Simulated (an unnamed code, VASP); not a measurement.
**CsH: VASP beside the unnamed code**

Wanted: the spread between two codes on one cell, functional and k mesh. The cell is taken from a series of runs on this material, whose earlier steps may have relaxed, scaled, displaced or heated it; both programs get it as it stands.

Calculated with the unnamed code; plane waves, with VASP 6.6.1 beside it; PBEsol, spin-orbit coupling.

## (1) The structure

It takes space group Fm-3m (No. 225, cubic). The conventional cell has a = 6.383 Å, b = 6.383 Å, c = 6.383 Å, α = 90.00°, β = 90.00°, γ = 90.00°. Nearest to Cs lie 6 H at 3.19 Å. H has 6 Cs at 3.19 Å nearest. Farther neighbours are not listed.

Structure file:

```cif
data_structure
_symmetry_space_group_name_H-M 'Fm-3m'
_symmetry_Int_Tables_number 225
_cell_length_a 6.3825
_cell_length_b 6.3825
_cell_length_c 6.3825
_cell_angle_alpha 90.000
_cell_angle_beta 90.000
_cell_angle_gamma 90.000
_cell_volume 260.00
loop_
_atom_site_label
_atom_site_type_symbol
_atom_site_symmetry_multiplicity
_atom_site_Wyckoff_symbol
_atom_site_fract_x
_atom_site_fract_y
_atom_site_fract_z
_atom_site_occupancy
Cs1 Cs 4 a 0.00000 0.00000 0.00000 1
H1 H 4 b 0.50000 0.00000 0.00000 1
```

## (2) VASP: relaxation of cell and atoms, PBEsol, spin-orbit coupling

The relaxed volume is the usual yardstick between codes: in a stiff, nearly cubic crystal its relative difference is about their pressure difference at one cell divided by the bulk modulus.

Lines of VASP's logs that name or quote its potential files are left out.

INCAR

```
SYSTEM = CsH
ALGO = Normal ; EDIFF = 1E-7
EDIFFG = -0.005 ; ENCUT = 600
GGA = PS ; GGA_COMPAT = .False.
IBRION = 2 ; ISIF = 3
ISMEAR = 0 ; LASPH = .True.
LCHARG = .False. ; LNONCOLLINEAR = .True.
LORBIT = 11 ; LORBMOM = .True.
LREAL = .False. ; LSORBIT = .True.
LWAVE = .False. ; MAGMOM = 0 0 0 0 0 0
NELM = 150 ; NSW = 80
PREC = Accurate ; SIGMA = 0.02
```

POSCAR

```
CsH
1.0
    0.0000000000      3.1912544200      3.1912544200
    3.1912544200      0.0000000000      3.1912544200
    3.1912544200      3.1912544200      0.0000000000
Cs H
1 1
Direct
    0.0000000000      0.0000000000      0.0000000000
    0.5000000000      0.5000000000      0.5000000000
```

KPOINTS

```
k-points
0
Gamma
  6 6 6
  0 0 0
```

PAW data sets: Cs_sv and H (PBE family, release 64).

On the command line:

```console
$ mpirun -np 1 vasp_ncl > vasp.out
```

Numbers of over 12 decimals in the logs are rounded to 6 here.

Log:

```text
[banner, memory and clock lines left out]
POSCAR found type information on POSCAR CsH
 POSCAR found :  2 types and       2 ions
|                                                                             |
|                                                                             |
|     You enforced a specific xc type in the INCAR file but a different       |
|     [... a line on the potential file left out ...]
|     I HOPE YOU KNOW WHAT YOU ARE DOING!                                     |
|                                                                             |

 LDA part: xc-table for (Slater+PW92), standard interpolation
 POSCAR, INCAR and KPOINTS ok, starting setup
 FFT: planning ... GRIDC
 FFT: planning ... GRID_SOFT
 FFT: planning ... GRID
 WAVECAR not read
 entering main loop
N       E                     dE             d eps       ncg     rms          rms(c)
DAV:   1     0.587848087847E+02    0.58785E+02   -0.42026E+03   576   0.101E+03
DAV:   2     0.679038076927E+00   -0.58106E+02   -0.55599E+02   722   0.155E+02
DAV:   3    -0.541535099426E+01   -0.60944E+01   -0.60802E+01   744   0.572E+01
DAV:   4    -0.548336430609E+01   -0.68013E-01   -0.67999E-01   708   0.694E+00
DAV:   5    -0.548375713353E+01   -0.39283E-03   -0.39280E-03   772   0.520E-01    0.345E+00
DAV:   6    -0.485579697433E+01    0.62796E+00   -0.70846E-01   636   0.365E+00    0.145E+00
DAV:   7    -0.473218899245E+01    0.12361E+00   -0.79056E-01   636   0.340E+00    0.731E-01
DAV:   8    -0.474194645135E+01   -0.97575E-02   -0.42803E-02   608   0.976E-01    0.494E-01
DAV:   9    -0.474840623258E+01   -0.64598E-02   -0.72869E-03   628   0.549E-01    0.197E-01
DAV:  10    -0.474698005010E+01    0.14262E-02   -0.38703E-03   704   0.263E-01    0.496E-02
DAV:  11    -0.474718293707E+01   -0.20289E-03   -0.13421E-03   630   0.175E-01    0.435E-02
DAV:  12    -0.474714889548E+01    0.34042E-04   -0.13913E-04   624   0.549E-02    0.104E-02
DAV:  13    -0.474714526275E+01    0.36327E-05   -0.34537E-05   648   0.250E-02    0.249E-03
DAV:  14    -0.474714537699E+01   -0.11424E-06   -0.15913E-06   710   0.630E-03    0.929E-04
DAV:  15    -0.474714532676E+01    0.50231E-07   -0.11950E-07   562   0.224E-03
   1 F= -.47471453E+01 E0= -.47471453E+01  d E =-.474715E+01  mag=    -0.0000    -0.0000     0.0000
       N       E                     dE             d eps       ncg     rms          rms(c)
DAV:   1    -0.476277007394E+01   -0.15625E-01   -0.24733E-01   580   0.339E+00    0.471E-01
DAV:   2    -0.475308832272E+01    0.96818E-02   -0.12845E-02   588   0.793E-01    0.224E-01
DAV:   3    -0.474997630662E+01    0.31120E-02   -0.10731E-02   594   0.675E-01    0.510E-02
DAV:   4    -0.475000445643E+01   -0.28150E-04   -0.36090E-04   596   0.115E-01    0.383E-02
DAV:   5    -0.475000484659E+01   -0.39016E-06   -0.32453E-05   634   0.346E-02    0.202E-02
DAV:   6    -0.475000958916E+01   -0.47426E-05   -0.67191E-06   684   0.174E-02    0.709E-03
DAV:   7    -0.475000907239E+01    0.51677E-06   -0.61952E-07   504   0.304E-03    0.520E-03
DAV:   8    -0.475000890694E+01    0.16545E-06   -0.36431E-06   600   0.808E-03    0.107E-03
DAV:   9    -0.475000877449E+01    0.13246E-06   -0.39010E-07   574   0.377E-03    0.567E-04
DAV:  10    -0.475000877446E+01    0.27057E-10   -0.18635E-08   326   0.947E-04
   2 F= -.47500088E+01 E0= -.47500088E+01  d E =-.286345E-02  mag=    -0.0000    -0.0000    -0.0000
       N       E                     dE             d eps       ncg     rms          rms(c)
DAV:   1    -0.483608771918E+01   -0.86079E-01   -0.16019E+00   576   0.872E+00    0.120E+00
DAV:   2    -0.477309307937E+01    0.62995E-01   -0.81527E-02   592   0.202E+00    0.573E-01
DAV:   3    -0.475314075310E+01    0.19952E-01   -0.69789E-02   578   0.173E+00    0.132E-01
DAV:   4    -0.475330060696E+01   -0.15985E-03   -0.23654E-03   594   0.301E-01    0.995E-02
DAV:   5    -0.475328366742E+01    0.16940E-04   -0.22662E-04   638   0.901E-02    0.523E-02
DAV:   6    -0.475330515063E+01   -0.21483E-04   -0.42078E-05   662   0.441E-02    0.186E-02
DAV:   7    -0.475330175076E+01    0.33999E-05   -0.53409E-06   634   0.890E-03    0.128E-02
DAV:   8    -0.475330135237E+01    0.39839E-06   -0.20768E-05   596   0.203E-02    0.300E-03
DAV:   9    -0.475330096597E+01    0.38639E-06   -0.23247E-06   678   0.913E-03    0.124E-03
DAV:  10    -0.475330098773E+01   -0.21756E-07   -0.87245E-08   486   0.189E-03
   3 F= -.47533010E+01 E0= -.47533010E+01  d E =-.615566E-02  mag=    -0.0000    -0.0000    -0.0000
[... lines that VASP prints between these steps are left out, but for these:]
 reached required accuracy - stopping structural energy minimisation
```

Parts of OUTCAR (step 2):

```text
 ion  position               nearest neighbor table
   1  0.000  0.000  0.000-
   2  0.500  0.500  0.500-

The overall configuration has the point symmetry O_h .

----------------------------------------------------------------------------------------

  volume of cell :      65.0001

  direct lattice vectors                    reciprocal lattice vectors
     0.000000000  3.191254420  3.191254420    -0.156678201  0.156678201  0.156678201
     3.191254420  0.000000000  3.191254420     0.156678201 -0.156678201  0.156678201
     3.191254420  3.191254420  0.000000000     0.156678201  0.156678201 -0.156678201

 Following reciprocal coordinates:
            Coordinates               Weight
  0.000000  0.000000  0.000000      1.000000
  0.166667  0.000000  0.000000      8.000000
  0.333333  0.000000  0.000000      8.000000
  0.500000  0.000000  0.000000      4.000000
  0.166667  0.166667  0.000000      6.000000
  0.333333  0.166667  0.000000     24.000000
  0.500000  0.166667  0.000000     24.000000
 -0.333333  0.166667  0.000000     24.000000
 -0.166667  0.166667  0.000000     12.000000
  0.333333  0.333333  0.000000      6.000000
  0.500000  0.333333  0.000000     24.000000
 -0.333333  0.333333  0.000000     12.000000
  0.500000  0.500000  0.000000      3.000000
  0.500000  0.333333  0.166667     24.000000
 -0.333333  0.333333  0.166667     24.000000
 -0.333333  0.500000  0.166667     12.000000
[...]
k-point    12 :      -0.3333    0.3333    0.0000
  band No.  band energies     occupation
      1     -21.0530      1.00000
      2     -21.0530      1.00000
      3      -9.0945      1.00000
      4      -9.0945      1.00000
      5      -7.7355      1.00000
      6      -7.7355      1.00000
      7      -7.3952      1.00000
      8      -7.3952      1.00000
      9      -0.3543      1.00000
     10      -0.3543      1.00000
     11       3.5415      0.00000
     12       3.5415      0.00000
     13       4.7718      0.00000
     14       4.7718      0.00000
     15       6.0990      0.00000
     16       6.0990      0.00000
     17       7.4564      0.00000
     18       7.4564      0.00000

 k-point    13 :       0.5000    0.5000    0.0000
  band No.  band energies     occupation
      1     -21.0457      1.00000
      2     -21.0457      1.00000
      3      -9.1158      1.00000
      4      -9.1158      1.00000
      5      -7.7248      1.00000
      6      -7.7248      1.00000
      7      -7.3830      1.00000
      8      -7.3830      1.00000
      9      -1.0339      1.00000
     10      -1.0339      1.00000
     11       3.2328      0.00000
     12       3.2328      0.00000
     13       5.9798      0.00000
     14       5.9798      0.00000
     15       8.4964      0.00000
     16       8.4964      0.00000
     17       8.6146      0.00000
     18       8.6146      0.00000

 k-point    14 :       0.5000    0.3333    0.1667
  band No.  band energies     occupation
      1     -21.0692      1.00000
      2     -21.0692      1.00000
      3      -9.0516      1.00000
      4      -9.0516      1.00000
      5      -7.6596      1.00000
      6      -7.6596      1.00000
      7      -7.3320      1.00000
      8      -7.3320      1.00000
      9      -0.4075      1.00000
     10      -0.4075      1.00000
     11       3.9536      0.00000
     12       3.9536      0.00000
     13       4.0283      0.00000
     14       4.0283      0.00000
     15       6.0123      0.00000
     16       6.0123      0.00000
     17       7.2611      0.00000
     18       7.2611      0.00000

------------------------ aborting loop because EDIFF is reached ----------------------------------------

  FORCE on cell =-STRESS in cart. coord.  units (eV):
  Direction    XX          YY          ZZ          XY          YZ          ZX
  --------------------------------------------------------------------------------------
  augment   -14.07200   -14.07200   -14.07200    -0.00000    -0.00000    -0.00000
  -------------------------------------------------------------------------------------
  Total       -0.0098066     -0.0098066     -0.0098066     -0.0000000      0.0000000     -0.0000000
  in kB       -0.2553079     -0.2553079     -0.2553079     -0.0000000      0.0000000     -0.0000000
  external PRESSURE =      -0.2553079 kB  Pullay stress =       0.0000000 kB

 VOLUME and BASIS-vectors are now :
 -----------------------------------------------------------------------------
  energy-cutoff  :      600.00
  volume of cell :       61.54
      direct lattice vectors                 reciprocal lattice vectors
     0.000000000  3.133608832  3.133608832    -0.159560439  0.159560439  0.159560439
     3.133608832  0.000000000  3.133608832     0.159560439 -0.159560439  0.159560439
     3.133608832  3.133608832  0.000000000     0.159560439  0.159560439 -0.159560439

 POSITION                                       TOTAL-FORCE (eV/Angst)
 -----------------------------------------------------------------------------------
      0.00000      0.00000      0.00000        -0.000000      0.000000     -0.000000
      3.13361      3.13361      3.13361         0.000000     -0.000000      0.000000
 -----------------------------------------------------------------------------------
    total drift:                                0.000000      0.000000      0.000000

  FREE ENERGIE OF THE ION-ELECTRON SYSTEM (eV)
  ---------------------------------------------------
  free  energy   TOTEN  =        -4.7533009877 eV

  energy  without entropy=       -4.7533009877  energy(sigma->0) =       -4.75330099

 reached required accuracy - stopping structural energy minimisation

 orbital moment (x)

 # of ion     p       d       tot
 ----------------------------------------
  1        -0.000   0.000  -0.000
  2         0.000   0.000   0.000
 ----------------------------------------
           -0.000   0.000  -0.000

 orbital moment (y)

 # of ion     p       d       tot
 ----------------------------------------
  1        -0.000  -0.000  -0.000
  2        -0.000   0.000  -0.000
 ----------------------------------------
           -0.000  -0.000  -0.000

 orbital moment (z)

 # of ion     p       d       tot
 ----------------------------------------
  1         0.000   0.000   0.000
  2         0.000   0.000   0.000
 ----------------------------------------
            0.000   0.000   0.000

 Spin-Orbit-Coupling matrix elements

 Ion:    1  E_soc:     -0.3292931
 l=   1
     0.0000000    -0.0548773    -0.0548773
    -0.0548773     0.0000000    -0.0548773
    -0.0548773    -0.0548773     0.0000000
 l=   2
     0.0000000    -0.0000005     0.0000000    -0.0000005    -0.0000044
    -0.0000005     0.0000000    -0.0000033    -0.0000005    -0.0000011
     0.0000000    -0.0000033     0.0000000    -0.0000033     0.0000000
    -0.0000005    -0.0000005    -0.0000033     0.0000000    -0.0000011
    -0.0000044    -0.0000011     0.0000000    -0.0000011     0.0000000
 l=   3
     0.0000000     0.0000000     0.0000000     0.0000000     0.0000000     0.0000000     0.0000000
     0.0000000     0.0000000     0.0000000     0.0000000     0.0000000     0.0000000     0.0000000
     0.0000000     0.0000000     0.0000000     0.0000000     0.0000000     0.0000000     0.0000000
     0.0000000     0.0000000     0.0000000     0.0000000     0.0000000     0.0000000     0.0000000
     0.0000000     0.0000000     0.0000000     0.0000000     0.0000000     0.0000000     0.0000000
     0.0000000     0.0000000     0.0000000     0.0000000     0.0000000     0.0000000     0.0000000
     0.0000000     0.0000000     0.0000000     0.0000000     0.0000000     0.0000000     0.0000000

 Ion:    2  E_soc:     -0.0000000
 l=   1
     0.0000000    -0.0000000    -0.0000000
    -0.0000000     0.0000000    -0.0000000
    -0.0000000    -0.0000000     0.0000000
 l=   2
     0.0000000     0.0000000     0.0000000     0.0000000     0.0000000
     0.0000000     0.0000000     0.0000000     0.0000000     0.0000000
     0.0000000     0.0000000     0.0000000     0.0000000     0.0000000
     0.0000000     0.0000000     0.0000000     0.0000000     0.0000000
     0.0000000     0.0000000     0.0000000     0.0000000     0.0000000
 l=   3
     0.0000000     0.0000000     0.0000000     0.0000000     0.0000000     0.0000000     0.0000000
     0.0000000     0.0000000     0.0000000     0.0000000     0.0000000     0.0000000     0.0000000
     0.0000000     0.0000000     0.0000000     0.0000000     0.0000000     0.0000000     0.0000000
     0.0000000     0.0000000     0.0000000     0.0000000     0.0000000     0.0000000     0.0000000
     0.0000000     0.0000000     0.0000000     0.0000000     0.0000000     0.0000000     0.0000000
     0.0000000     0.0000000     0.0000000     0.0000000     0.0000000     0.0000000     0.0000000
     0.0000000     0.0000000     0.0000000     0.0000000     0.0000000     0.0000000     0.0000000

 total charge
# of ion       s       p       d       tot
------------------------------------------
    1        1.851   4.678   0.039   6.568
    2        0.477   0.000   0.000   0.478
--------------------------------------------------
tot          2.328   4.678   0.039   7.045

 magnetization (x)
# of ion       s       p       d       tot
------------------------------------------
    1        0.000   0.000  -0.000   0.000
    2       -0.000   0.000   0.000  -0.000
--------------------------------------------------
tot         -0.000   0.000  -0.000  -0.000

 magnetization (y)
# of ion       s       p       d       tot
------------------------------------------
    1        0.000   0.000   0.000   0.000
    2       -0.000   0.000   0.000  -0.000
--------------------------------------------------
tot          0.000   0.000   0.000   0.000

 magnetization (z)
# of ion       s       p       d       tot
------------------------------------------
    1        0.000   0.000  -0.000   0.000
    2       -0.000   0.000   0.000  -0.000
--------------------------------------------------
tot          0.000   0.000  -0.000  -0.000

[... 2 further parts left out ...]
```

(Part 1 of 2 ends here.)

[Lines on the potential files, build, host, timing and source positions are cut from VASP's logs without a mark.]

[Logs are printed without paths, hosts, clocks, repeated set-up lines and the standing remarks that a program may print on its own settings, such as how far it seeks lower states.]

[Hosts, paths, dates, database ids (printed as entryN), source tags and the programs' standing remarks are cut or masked in the printed files.]

[VASP runs that did not converge can be left out without a line of their own.]
